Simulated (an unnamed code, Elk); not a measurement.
# Changing the Hamiltonian for GaAs

```
Ga As
1.0
     0.00000    2.82685    2.82685
     2.82685    0.00000    2.82685
     2.82685    2.82685    0.00000
Ga As
1 1
Direct
  0.00000 0.00000 0.00000
  0.75000 0.75000 0.75000
```

Atoms are numbered in the order listed.

The conventional cell has a = 5.654 Å, b = 5.654 Å, c = 5.654 Å, α = 90.00°, β = 90.00°, γ = 90.00°. Around Ga (atom 1) lie 4 As at 2.45 Å. As (atom 2) is surrounded by 4 Ga at 2.45 Å.

The cell is COD entry 9008845, as deposited and not checked against the literature; nothing was relaxed.

Method: Elk 11.2.3 with local patches, DFT, PBE, all-electron APW+lo, Dirac cores, scalar-relativistic bands.

Settings: a Γ-centred 9×9×9 k mesh, Fermi–Dirac smearing of 0.0544 eV, R·Kmax = 8 on the mean sphere radius, lmax = 10, no spin polarisation; the unnamed code's LAPW agrees with Elk's plain run of this crystal within 0.15 eV in the gap (where the two part, Elk's levels and gaps are left out).

Sphere radii are held at Ga 2.12, As 2.12 bohr in all runs.

| run | gap on the k mesh (eV) | sphere charge Ga1 (e) | sphere charge As2 (e) |
| --- | --- | --- | --- |
| base (PBE) | 0.51 | 29.096 | 30.760 |
| functional AM05 | 0.50 | 29.098 | 30.759 |
| functional revPBE | ? | 29.090 | 30.760 |
| spin-orbit coupling on | ? | 29.096 | 30.760 |

Q: Give the missing entry: row "functional revPBE", column "gap on the k mesh (eV)".

A: 0.60.

Q: Fill in "gap on the k mesh (eV)" for the row "spin-orbit coupling on".

A: 0.40.

Wall times with 2 atoms in the input: unnamed code, 60 s, on one thread of Arm Neoverse V1 or Arm Neoverse V2 (where recorded). Some hosts were shared, so the times are rough. The unnamed code was a development build.
